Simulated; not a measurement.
A 2-atom cell of KF (Fm-3m) from a materials database (r2SCAN geometry), in the program:

```
CELL_PARAMETERS angstrom
0.00000 2.65896 2.65896
2.65896 0.00000 2.65896
2.65896 2.65896 0.00000
ATOMIC_POSITIONS crystal
K 0.00000 0.00000 0.00000
F 0.50000 0.50000 0.50000
```

G0W0@PBE with 278 empty bands, a screening cutoff of 220 eV and a 6×6×6 mesh (PAW, contour deformation) gives 9.809 eV over the mesh points, from a PBE gap of 6.259 eV; it sums over 286 bands with 283 plane waves in the screening and a wave cutoff of 420 eV. The G0W0 figures hold for the stated bands, cutoff and mesh and aren't extrapolated. No spin polarisation and no zero-point or thermal motion.

(1) Estimate the gap with potentials of the kind norm-conserving.

(2) Estimate the gap with mesh 8×8×8, empty bands 61, screening cutoff 80 eV.

(3) Estimate the gap with starting point PBE0.

(4) Estimate the gap with empty bands 112, screening cutoff 120 eV.

## Answers

(1) 9.816 eV (+0.007 eV), from a Kohn-Sham gap of 6.250 eV.

(2) 9.603 eV (-0.206 eV), from a Kohn-Sham gap of 6.259 eV.

(3) 10.963 eV (+1.154 eV), from a Kohn-Sham gap of 9.039 eV.

(4) 9.637 eV (-0.172 eV), from a Kohn-Sham gap of 6.259 eV.

Cost: 5 timed runs behind this (inputs of 2 atoms) took 5.7 to 21 s of wall time each (median 11 s), on one NVIDIA H100 GPU, with 2 threads of AMD EPYC 7R13 (Zen 3). The hosts were shared with other jobs. The program was a development build.
